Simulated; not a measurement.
Two states of EuSi2Au2

```
Au Eu Si
1.0
     0.00000    4.37222    0.00000
     2.18611   -2.18611    5.07849
    -4.37222    0.00000   10.15698
Au Eu Si
4 2 4
Cartesian
  -2.1861 0.0000 7.6177
  0.0000 2.1861 2.5392
  -2.1861 0.0000 12.6962
  0.0000 2.1861 7.6177
  0.0000 0.0000 0.0000
  -2.1861 2.1861 5.0785
  0.0000 0.0000 3.9612
  -2.1861 2.1861 9.0397
  0.0000 0.0000 6.1958
  -2.1861 2.1861 11.2742
```

Single point with r2SCAN. Cutoff 500 eV, PAW datasets, 5×5×3 Γ-centred k mesh, methfessel-paxton filling (width 0.0361 eV).

State A: Eu5 up, Eu6 up (collinear spin). State B: Eu5 up, Eu6 down (collinear spin).

Question: Which state is lower, and how do they differ?

Answer: State B is lower by 1.3 meV an atom at zero smearing. So small a gap isn't resolved on this mesh where a state is a metal.

```csv
state,free energy (meV/atom),largest moment in a small sphere (μB),net moment (μB/cell),gap on mesh (eV),pressure (GPa),largest force (eV/Å)
A,1.3,6.74,13.49,metal,-1.2,1.25
B,0.0,6.75,0.00,metal,-1.2,1.22
```

Origin: a database entry at a rescaled volume. Caveats: the k mesh is coarse if the cell is a metal; f shells without a U or exact exchange are poorly placed.

Timing: of two timed runs behind this (inputs of 10 atoms), the shorter took 67 s of wall time and the longer 87 s, on 2 threads (processor not recorded). Launch command: `dft run input.yaml --threads 2 --pin off --max-ram 5120MiB --backend cpu --events-out ev --progress --plain --runs-dir out`. The program was a development build.
